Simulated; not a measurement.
Crystal: TlI.

```
Tl I
1.0
     4.19800    0.00000    0.00000
     0.00000    4.19800    0.00000
     0.00000    0.00000    4.19800
Tl I
1 1
Direct
  0.00000 0.00000 0.00000
  0.50000 0.50000 0.50000
```

- Program: an electronic-structure code
- Task: single point
- Functional: PBEsol
- Potentials or basis: all-electron LAPW, scalar-relativistic
- Cutoff: 128 eV (chosen from the basis error)
- Basis error allowed: 0.001 eV/atom
- k mesh: 6 × 6 × 6
- Occupations: fermi-dirac, width 0.05 eV
- Spin: no spin polarisation

On this cell: pressure -0.9 GPa; largest force zero by symmetry; band gap on the k mesh 1.52 eV, indirect (least direct gap 1.86 eV).

The same run follows on a disturbed copy (atoms moved at random, drawn with an rms of 0.05 Å):

```
CELL_PARAMETERS angstrom
4.19800 0.00000 0.00000
0.00000 4.19800 0.00000
0.00000 0.00000 4.19800
ATOMIC_POSITIONS crystal
Tl 0.99900 0.99330 0.00599
I 0.49893 0.50474 0.49473
```

What changes?

The energy moves by +0.1 meV/atom; pressure -0.9 GPa; largest force 0.007 eV/Å; band gap on the k mesh 1.52 eV, indirect (least direct gap 1.87 eV).

Forces on the atoms (eV/Å):
```
Tl   0.000  0.005 -0.005
I    0.000 -0.005  0.005
```

Caveats: spin-orbit coupling is left out, which as a rule narrows the gap of such compounds by several tenths of an eV.

A k mesh can miss the band edges.

Cost: of two timed runs behind this (PBEsol single point; inputs of 2 atoms), the shorter took 7.7 s of wall time and the longer 52 s, on one thread of AMD EPYC 7R43 (Zen 3). Launch command: `dft run input.yaml --threads 1 --pin off --max-ram 3072MiB --backend cpu --events-out ev --progress --plain --runs-dir out`. The hosts were shared, so the times are rough. The program was a development build.
